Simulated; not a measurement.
# A vibration from a frozen displacement in AlGaP2

All numbers below come from an electronic-structure code, DFT PBE, scalar-relativistic, plane waves, PAW. Settings: plane waves to 420 eV, k-mesh 8×8×6 (Γ-centred), Gaussian smearing 0.05 eV. No spin polarisation. Energies are free energies at this smearing, counted from the undisturbed cell; pressure is positive in compression.

The starting cell (relaxed at this level; it needn't be the usual structure):

```
CELL_PARAMETERS angstrom
3.89608 0.00000 0.00000
0.00000 3.89608 0.00000
0.00000 0.00000 5.50200
ATOMIC_POSITIONS crystal
Al 0.50000 0.50000 0.50000
Ga 0.00000 0.00000 0.00000
P 0.00000 0.50000 0.25116
P 0.50000 0.00000 0.74884
```

Every P atom is moved by x along the Cartesian unit vector (-0.502, -0.502, 0.705); the cell and all other atoms stay fixed. The cell's volume is 83.52 Å³; the moved atoms weigh 61.948 u together and the others 96.705 u. Some rows repeat others by symmetry and weren't run.

| x (Å) | ΔE (meV/cell) | total force on the moved atoms along the move (eV/Å) | pressure (GPa) |
| --- | --- | --- | --- |
| -0.2000 | 383.11 | 3.8637 | 1.3287 |
| -0.1750 | 292.73 | 3.3673 | 1.0195 |
| -0.1500 | 214.70 | 2.8764 | 0.7538 |
| -0.1250 | 148.88 | 2.3900 | 0.5301 |
| -0.1000 | 95.17 | 1.9074 | 0.3481 |
| -0.0750 | 53.48 | 1.4279 | 0.2071 |
| -0.0500 | 23.75 | 0.9506 | 0.1068 |
| -0.0250 | 5.94 | 0.4750 | 0.0467 |
| 0.0000 | 0.00 | 0.0000 | 0.0267 |
| 0.0250 | 5.94 | -0.4750 | 0.0467 |
| 0.0500 | 23.75 | -0.9506 | 0.1068 |
| 0.0750 | 53.48 | -1.4279 | 0.2071 |
| 0.1000 | 95.17 | -1.9074 | 0.3481 |
| 0.1250 | 148.88 | -2.3900 | 0.5301 |
| 0.1500 | 214.70 | -2.8764 | 0.7538 |
| 0.1750 | 292.73 | -3.3673 | 1.0195 |
| 0.2000 | 383.11 | -3.8637 | 1.3287 |

Problem. What frequency belongs to this motion?

Solution. The force constant is k = −dF/dx = 18.999 eV/Å², from the parabola through x = -0.0250, 0 and 0.0250. In every cell the moved atoms swing against the rest, so the mass is μ = m₁m₂/(m₁ + m₂) = 37.759 u, and ν̃ = 521.5 cm⁻¹ × √(|k|/μ) = 370 cm⁻¹. The pattern needn't be a normal mode: ν̃² is then a weighted mean of the squared nonzero frequencies at the zone centre of this cell, taken without macroscopic field, so it lies between the lowest and the highest of them.

Problem. How far does the harmonic law reach?

Solution. At x = -0.200 Å, kx²/2 = 379.99 meV against the computed 383.11 meV (+0.8 %): the well is still close to harmonic there.

Problem. The pressure changes with x². What does that say about the frequency under compression?

Solution. With E = k(V)x²/2, k ∝ V^(−2γ) and x scaling with the cell as V^(1/3), P − P0 = −∂E/∂V = (2γ − 2/3) ΔE/V. At x = 0.0500 Å, V(P − P0) = 83.52 × 0.08008 / 160.2 eV = 41.75 meV and ΔE = 23.75 meV, so γ = 1/3 + V(P − P0)/(2ΔE) = 1.21. This is the Grüneisen parameter of the motion under uniform scaling of the cell: shrinking the cell evenly by 1 % in volume raises the frequency by about 1.21 %.

Cost: 9 runs of about 5 core-minutes in all, on Arm Neoverse V2 (shared hosts).